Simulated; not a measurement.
Input of a run:

input.yaml

```yaml
crystal:
  lattice:
    - [0.0, 3.321058, 3.321058]
    - [3.321058, 0.0, 3.321058]
    - [3.321058, 3.321058, 0.0]
  atoms:
    - { symbol: In, position: [0.5, 0.5, 0.5] }
    - { symbol: Ti, position: [0.25, 0.25, 0.25] }
    - { symbol: Ti, position: [0.0, 0.0, 0.0] }
    - { symbol: Ti, position: [0.75, 0.75, 0.75] }
hamiltonian:
  xc: pbesol
  pseudopotentials: { kind: paw }
kpoints:
  mp_grid: { grid: [6, 6, 6] }
scf:
  occupations: { method: fermi_dirac, width: 0.05 }
phonons:
  method: dfpt
```

Potentials or basis: built-in PAW.

Launch:

```sh
$ dft run input.yaml --threads 2 --pin off --max-ram 5632MiB --backend cpu --events-out ev --progress --plain --runs-dir out
```

Question: What does it give for the highest phonon frequency at Γ?

Answer: 214 cm⁻¹.

Question: Predict the band gap on the k mesh.

Answer: None (metal or under the smearing width).

Phonon frequencies in cm⁻¹ (negative: imaginary):
| q point | frequencies |
| --- | --- |
| (0.000, 0.000, 0.000) | 0 0 0 144 144 144 168 168 168 214 214 214 |

The PBEsol phonon run behind this took 17 s of wall time on 2 threads of Arm Neoverse V2, with a peak memory of 0.6 GiB. The host was shared, and the program was a development build.
